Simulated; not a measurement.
Crystal: Li3Sb.

```
CELL_PARAMETERS angstrom
0.00000 3.27246 3.27246
3.27246 0.00000 3.27246
3.27246 3.27246 0.00000
ATOMIC_POSITIONS crystal
Sb 0.00000 0.00000 0.00000
Li 0.25000 0.25000 0.25000
Li 0.75000 0.75000 0.75000
Li 0.50000 0.50000 0.50000
```

The cell comes from a database or a generator and needn't be the stable form of this composition.

Base run:

| Item | Value |
| --- | --- |
| Program | unnamed code |
| Functional | PBEsol |
| Potentials or basis | all-electron LAPW, scalar-relativistic |
| Cutoff | 138 eV (chosen from the basis error) |
| Basis error allowed | 0.002 eV/atom |
| k mesh | 7 × 7 × 7 |
| Occupations | fermi-dirac, width 0.05 eV |
| Spin | no spin polarisation |

Its results: band gap on the k mesh 0.80 eV, indirect (least direct gap 2.27 eV); pressure -0.8 GPa.

Problem. The run is repeated on the same cell with these changes: functional from PBEsol to r2SCAN. What comes out?

Solution. Band gap on the k mesh 1.20 eV, indirect (least direct gap 3.01 eV); pressure 0.0 GPa.

r2SCAN gives the wider gap, since meta-GGAs in the generalised Kohn-Sham scheme recover part of the derivative discontinuity.

Caveats: spin-orbit coupling is left out, which moves the levels of the heavy elements; the mesh misses the band edges, which the band path finds closer together.

Wall times with 4 atoms in the input: PBEsol band structure, 4.4 s; r2SCAN band structure, 4.9 s. They ran on 2 threads of Arm Neoverse V1. Launch command: `dft run input.yaml --threads 2 --pin off --max-ram 6144MiB --backend cpu --events-out ev --progress --plain --runs-dir out`. The times give a sense of scale, and aren't a controlled comparison. The hosts were shared, and the program was a development build.
